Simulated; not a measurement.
Write the native input for the program that does the following.

- Task: relaxation of cell and atoms
- Functional: PBEsol
- Dispersion: D3(BJ)
- Potentials or basis: built-in PAW
- Cutoff: 420 eV (not typed: the program's choice for these potentials)
- k mesh: 6 × 6 × 6
- Occupations: fermi-dirac, width 0.05 eV
- Spin: no spin polarisation

The system is Cu2O (Cuprite).

```
Cu O
1.0
     4.26000    0.00000    0.00000
     0.00000    4.26000    0.00000
     0.00000    0.00000    4.26000
Cu O
4 2
Direct
  0.75000 0.25000 0.75000
  0.75000 0.75000 0.25000
  0.25000 0.75000 0.75000
  0.25000 0.25000 0.25000
  0.50000 0.50000 0.50000
  0.00000 0.00000 0.00000
```

One way to write it, as run:

input.yaml

```yaml
crystal:
  lattice:
    - [4.26, 0.0, 0.0]
    - [0.0, 4.26, 0.0]
    - [0.0, 0.0, 4.26]
  atoms:
    - { symbol: Cu, position: [0.75, 0.25, 0.75] }
    - { symbol: Cu, position: [0.75, 0.75, 0.25] }
    - { symbol: Cu, position: [0.25, 0.75, 0.75] }
    - { symbol: Cu, position: [0.25, 0.25, 0.25] }
    - { symbol: O, position: [0.5, 0.5, 0.5] }
    - { symbol: O, position: [0.0, 0.0, 0.0] }
hamiltonian:
  xc: pbesol
  pseudopotentials: { kind: paw }
  dispersion: d3bj
kpoints:
  mp_grid: { grid: [6, 6, 6] }
scf:
  occupations: { method: fermi_dirac, width: 0.05 }
output:
  forces: true
  stress: true
relax:
  f_tol: 0.01
  max_steps: 40
  cell: { stress_tol: 0.05 }
```

Potentials or basis: built-in PAW.

Command:

```console
$ dft run input.yaml --threads 2 --pin off --max-ram 5632MiB --backend cpu --events-out ev --progress --plain --runs-dir out
```

It gave:

```yaml
Relaxed_volume: 12.21 Å³/atom
Relaxed_cell: a = 4.185 Å, b = 4.185 Å, c = 4.185 Å, α = 90.00°, β = 90.00°, γ = 90.00°
Space_group_after_relaxing_to_0.05_Å: Pn-3m (No. 224)
Energy_gained_by_relaxing: 14.7 meV/atom
Ionic_steps: 7
Pressure_after_relaxing: 0.0 GPa
Band_gap_on_the_k_mesh: 0.63 eV
```

Caveat: the plane-wave basis is chosen anew once the cell has moved, so the energies of steps on either side of that aren't comparable; the pressure holds a Pulay correction of +0.4 GPa for the finite cutoff; the PAW data sets come from PBE, with cores solved anew for the run's functional, which leaves a small shift of forces and pressure.

Run time: 29 s on 2 threads of Intel(R) Xeon(R) Processor @ 2.50GHz (Skylake/Cascade Lake) (shared host), peak memory 0.42 GiB.
